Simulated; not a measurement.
# KCuO₂, settings compared

Run with:

```bash
dft run input.yaml --threads 1 --pin off --max-ram 2560MiB --backend cpu --events-out ev --progress --plain --runs-dir out
```

The input file (plane waves):

```yaml
crystal:
  lattice:
    - [2.18771355, 5.88229616, 0.0]
    - [2.18771355, -5.88229616, 0.0]
    - [0.0, 0.0, -5.42673109]
  atoms:
    - { symbol: K, position: [0.3, 0.7, 0.75] }
    - { symbol: K, position: [0.7, 0.3, 0.25] }
    - { symbol: Cu, position: [0.0, 0.0, 0.75] }
    - { symbol: Cu, position: [0.0, 0.0, 0.25] }
    - { symbol: O, position: [0.106, 0.894, 0.0] }
    - { symbol: O, position: [0.894, 0.106, 0.5] }
    - { symbol: O, position: [0.894, 0.106, 0.0] }
    - { symbol: O, position: [0.106, 0.894, 0.5] }
kpoints:
  mp_grid: { grid: [5, 5, 4], shift: [0, 0, 0] }
magnetization:
  spin_polarized: true
scf:
  occupations: { method: fermi_dirac }
hamiltonian:
  pseudopotentials: { kind: paw }
  xc: r2scan
  hubbard:
    projectors: all-electron-ortho-atomic
    sites: [{ species: Cu, l: d, u: 7.24, j: 0.62 }]
basis:
  ecutwfc: 500
output:
  forces: true
  stress: true
  eigenvalues: true
```

Origin of the cell: a database entry, scaled a little.

The smearing width isn't typed, so it takes its default of 0.1 eV.

Output of this run (shortened):

```
K: projections on atomic orbitals take those of the free atom [Ne] 3s2 3p6 4s1, of charge +0.00 (hamiltonian.pseudopotentials.projection_atoms); the dataset's partial waves leave at most 2.3e […]
Cu: projections on atomic orbitals take those of the free atom [Ne] 3s2 3p6 3d10 4s1, of charge +0.00 (hamiltonian.pseudopotentials.projection_atoms); the dataset's partial waves leave at mos […]
O: projections on atomic orbitals take those of the free atom [He] 2s2 2p4, of charge +0.00 (hamiltonian.pseudopotentials.projection_atoms); the dataset's partial waves leave at most 1.9e-8 o […]
band count auto-derived: 49 (N_el = 80.0; filled up to band 40; 48 by the electrons, moments and atoms)
Pseudopotentials: kind: paw
Pseudopotential: K, paw, valence charge 9, recommended cutoff 500 eV (meta_gga), K.paw
Pseudopotential: Cu, paw, valence charge 19, recommended cutoff 500 eV (meta_gga), Cu.paw
Pseudopotential: O, paw, valence charge 6, recommended cutoff 500 eV (meta_gga), O.paw
Functional definition: r2SCAN
  exchange = r2scan_x(k0 = k0, k1 = k1, a1 = a1)
  correlation = r2scan_c
[… 15 lines left out …]
Initial density: superposition of atomic densities (chi_scale 0.1, normalization cell, long waves kept (reshape's long-wave potential 0.06 eV rms))
Functional: x = r2scan, c = r2scan; τ floored in thin density (d = 2e-4 eV/Å³)
SCF iter   1: F=—  HF=-18616.985014 eV  Δρ=3.29e-2  dr2=5.43e0  dr2_τ=3.97e-2  dr2_m=0.00e0  M=0.000 μB ∫|m|=0.000 μB  defer=20
SCF iter   2: F=—  HF=-18616.268636 eV  Δρ=2.16e-2  dr2=2.66e0  dr2_τ=1.82e-2  dr2_m=0.00e0  M=0.000 μB ∫|m|=0.000 μB  defer=54
SCF iter   3: F=—  HF=-18612.562388 eV  Δρ=6.58e-2  dr2=3.39e0  dr2_τ=2.24e-1  dr2_m=3.39e0  M=3.980 μB ∫|m|=3.981 μB  defer=59
SCF iter   4: F=—  HF=-18614.968573 eV  Δρ=3.57e-2  dr2=1.63e0  dr2_τ=6.23e-2  dr2_m=7.62e-1  M=1.544 μB ∫|m|=1.920 μB  defer=80
SCF iter   5: F=—  HF=-18617.038502 eV  Δρ=5.77e-2  dr2=7.25e0  dr2_τ=8.07e-2  dr2_m=1.13e0  M=0.044 μB ∫|m|=0.708 μB  defer=117  recentre
[… 7 lines left out …]
SCF iter  13: F=—  HF=-18616.860999 eV  Δρ=4.84e-5  dr2=3.99e-5  dr2_τ=5.61e-7  dr2_m=0.00e0  M=0.000 μB ∫|m|=0.000 μB  defer=37
SCF iter  14: F=—  HF=-18616.860921 eV  Δρ=5.19e-5  dr2=1.33e-5  dr2_τ=2.53e-8  dr2_m=0.00e0  M=0.000 μB ∫|m|=0.000 μB  defer=37
SCF iter  15: F=—  HF=-18616.860922 eV  Δρ=1.36e-5  dr2=6.55e-7  dr2_τ=4.74e-9  dr2_m=0.00e0  M=0.000 μB ∫|m|=0.000 μB  defer=37
SCF iter  16: F=—  HF=-18616.860922 eV  Δρ=5.33e-6  dr2=1.10e-7  dr2_τ=6.26e-10  dr2_m=0.00e0  M=0.000 μB ∫|m|=0.000 μB  defer=37
SCF iter  17: F=-18616.860922 eV  HF=-18616.860922 eV  Δρ=6.40e-7  dr2=1.50e-9  dr2_τ=3.15e-11  dr2_m=0.00e0  M=0.000 μB ∫|m|=0.000 μB
SCF 1 converged in 17 iterations: F = -18616.860922 eV  dr2 = 1.50e-9
SCF converged after 17 iterations
Magnetization: 0.0000 μB (40.0000 up, 40.0000 down)
Absolute magnetization: 0.0000 μB (∫|ρ↑−ρ↓|)
Spin contamination: 0.0000 ħ² per cell (⟨S²⟩ above its minimum at these occupations)
Per-site moments (μB) at R_I (Å): [(0.0, 1.095234), (0.0, 1.095234), (0.0, 0.760133), (0.0, 0.760133), (0.0, 0.760133), (0.0, 0.760133), (0.0, 0.760133), (0.0, 0.760133)]
Free energy (F): -18616.860922 eV
Harris-Foulkes:  -18616.860922 eV  (|F-HF|=4.87e-10)
Internal energy: -18616.860280 eV  (E = F + TS)
E sigma→0 (E₀):  -18616.860601 eV
Entropy (-TS):   -0.000643 eV (-0.080 meV/atom)
Fermi energy:    4.398716 eV
--- Per-component energies (eV) ---
  E_band       = -1555.979659
  E_kinetic    = 1801.260145
  E_local      = -16655.562597  (includes V_loc(G=0)·N_el)
  E_nonlocal   = 989.543251
  E_hartree    = 7240.410656
  E_xc         = -727.936033
  E_vxc        = -1043.977602  (∫ρ·V_xc dr)
  E_hubbard    = 3.533246  (on-site DFT+U / exact-exchange correction)
  E_vhub       = -54.219093  (the Hubbard potential's part of the band-sum identity)
  E_paw        = -5551.251743  (= ΣΔE_a)
  E_vpaw       = -1141.948703  (= ΣTr[D̂ρ^β])
  E_aug_tail   = 0.004078  (compensation charges beyond the density's cutoff)
  E_vtau       = 68.094841  (kinetic-family band-sum trace: ∫τ·v_τ [+ j·A + Jᵃ·Aᵃ] dr)
  E_ewald      = -5715.738932
[… 12 lines left out …]
  atom   5  O      0.000000    -0.265757    -0.179558
  atom   6  O      0.000000     0.265757    -0.179558
  atom   7  O      0.000000     0.265757     0.179558
  atom   8  O     -0.000000    -0.265757     0.179558
  max |Σ_I F_I| component: 5.55e-17 eV/Å
--- Stress (GPa, compression-positive) ---
       -0.185440      -0.000000      -0.000000
       -0.000000      -2.174860      -0.000000
       -0.000000      -0.000000      -1.354783
  P = ⅓ Tr σ = -1.2384 GPa (-12.384 kbar)
Occupation matrices written to <dir>
```

The same input was run again with these changes:

1. `kpoints.mp_grid.grid` [5, 5, 4] → [8, 8, 6]; `crystal.symmetry` default → { detect: false }
2. `scf.algorithm` default → direct_min
3. `scf.algorithm` default → direct_min; `basis.xc_grid` default → 4

```tsv
run	end	SCF iterations	P (GPa)	max force component (eV/Å)	moment (μB)	ΔE(σ→0) (meV/atom)
base	converged	17	-1.24	0.343	0.00	0
1	input refused	0	–	–	–	–
2	cut by time	8	–	–	–	–
3	cut by time	8	–	–	–	–
```

Energies are compared only where functional, datasets, charge and starting cell are the same.

Caveats of the base run: spin is on but no moment was typed.

The base run ran for 53 s on 1 thread of Arm Neoverse V2 (shared host), peak memory 1.2 GiB, from the program's own first density.
